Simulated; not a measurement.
# InGaAs2: tests of the settings

One table from this session's results is given with a row withheld; the runs are named, their logs left out.

Program: an electronic-structure code. Level of theory: DFT r2SCAN, scalar-relativistic, plane waves, PAW for the base; runs at other levels say so in their headings and inputs. These are calculated values, not measurements.

2 further runs of the same task are left out: 2 that didn't finish.

### Starting point

It takes space group R3m (No. 160, trigonal). The conventional cell has a = 4.229 Å, b = 4.229 Å, c = 20.702 Å, α = 90.00°, β = 90.00°, γ = 120.00°. In (site symmetry 3m) is surrounded by 4 As at 2.62 to 2.68 Å. Around Ga (site symmetry 3m) lie 4 As at 2.48 to 2.56 Å. As (site symmetry 3m) is surrounded by 1 Ga at 2.48 Å and 3 In at 2.62 Å. As (site symmetry 3m) is surrounded by 3 Ga at 2.56 Å and 1 In at 2.68 Å.

As a file:

```cif
data_structure
_symmetry_space_group_name_H-M 'P 1'
_symmetry_Int_Tables_number 1
_cell_length_a 7.3197
_cell_length_b 7.3197
_cell_length_c 7.3197
_cell_angle_alpha 33.580
_cell_angle_beta 33.580
_cell_angle_gamma 33.580
_cell_volume 106.87
loop_
_atom_site_label
_atom_site_type_symbol
_atom_site_fract_x
_atom_site_fract_y
_atom_site_fract_z
_atom_site_occupancy
In1 In 0.62486 0.62486 0.62486 1
Ga1 Ga 0.12479 0.12479 0.12479 1
As1 As 0.00475 0.00475 0.00475 1
As2 As 0.49560 0.49560 0.49560 1
```

The structure comes from the Materials Project (structure only); it is used as listed.

Set-up of the first run:

input.yaml reads:

```yaml
crystal:
  lattice:
    - [2.1144150349, 1.2207580896, 6.9005105933]
    - [-2.1144150349, 1.2207580896, 6.9005105933]
    - [0.0, -2.4415161791, 6.9005105933]
  atoms:
    - { symbol: In, position: [0.624858, 0.624858, 0.624858] }
    - { symbol: Ga, position: [0.124789, 0.124789, 0.124789] }
    - { symbol: As, position: [0.00475, 0.00475, 0.00475] }
    - { symbol: As, position: [0.495604, 0.495604, 0.495604] }
basis:
  ecutwfc: 500
kpoints:
  mp_grid: { grid: [6, 6, 6] }
hamiltonian:
  xc: r2scan
scf:
  occupations: { method: gaussian, width: 0.1 }
output:
  forces: true
  stress: true
  eigenvalues: true
```

Command:

```
dft run input.yaml --threads 1 --pin off --max-ram 2560MiB --backend cpu --events-out ev --progress --plain --runs-dir out
```

Among the steps run: Quick check of gap, pressure and forces; The base run; Functional: LDA; Functional: PBE; Functional set to PBEsol.

One of the session's tables, all rows but one given; the rest of the session is left out.

It belongs to the step «What the functional changes». 

```
functional  pressure (GPa)  largest force (eV/Å)
    r2SCAN            -2.4                 0.070
       LDA               ?                     ?
       PBE            -0.1                 0.058
    PBEsol            -2.7                 0.042
```

**Question.** Estimate the row for LDA.

The run gave: pressure (GPa): -4.3; largest force (eV/Å): 0.033. In the column «pressure (GPa)» it is the lowest.

Wall-clock times with 4 atoms in the input, where recorded: PBE single point, 69 s; PBEsol single point, 77 s; LDA single point, 77 s; r2SCAN single point (3 runs), 18 s to 12 min each; r2SCAN single point with spin-orbit coupling, 14 min. They ran on one thread of virtual AMD Turin (Zen 5). The times give a sense of scale, and aren't a controlled comparison. The hosts were shared, so the times are rough. The program was a development build.
